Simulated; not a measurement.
Input of a run:

File input.yaml:

```yaml
crystal:
  lattice: { a: 3.412, b: 3.412, c: 5.695, alpha: 90.0, beta: 90.0, gamma: 120.0 }
  space_group: 164
  reduce_to_primitive: true
  atoms:
    - { symbol: Ti, wyckoff: "1a", position: [0.0, 0.0, 0.0] }
    - { symbol: S, wyckoff: "2d", position: [0.6666666667, 0.3333333333, 0.75] }
hamiltonian:
  xc: r2scanh
  pseudopotentials: { kind: paw, partial_waves: polarizable }
kpoints:
  mp_grid: { grid: [5, 5, 3] }
scf:
  occupations: { method: methfessel_paxton, width: 0.1 }
output:
  forces: true
  stress: true
  eigenvalues: true
```

Potentials or basis: built-in PAW polarizable.

Run with:

```sh
$ dft run input.yaml --threads 2 --pin off --max-ram 5120MiB --backend cpu --events-out ev --progress --plain --runs-dir out
```

Question: What does it give for the largest force?

Answer: 0.459 eV/Å.

Question: What does it give for the band gap on the k mesh?

Answer: 0.66 eV, indirect (least direct gap 1.10 eV).

Stress tensor (GPa, compression positive):
```
 0.14  0.00  0.00
 0.00  0.14  0.00
 0.00  0.00 -1.51
```

Caveat: the k mesh is coarse (spacing up to 0.43 Å⁻¹), so the values aren't converged, least of all with exact exchange; odd divisions of the mesh miss points on the zone boundary, where band edges often lie, so the gap on the mesh can be too wide; the PAW data sets come from PBE, with cores solved anew for the run's functional, which leaves a small shift of forces and pressure; the thresholds are loose for stress. A k mesh can miss the band edges.

A run of the r2SCANh single point behind this (3 atoms in its input) took 42 s of wall time on 2 threads of Intel Xeon Platinum 8175M (Skylake/Cascade Lake). The host was shared, so the time is rough. The program was a development build.
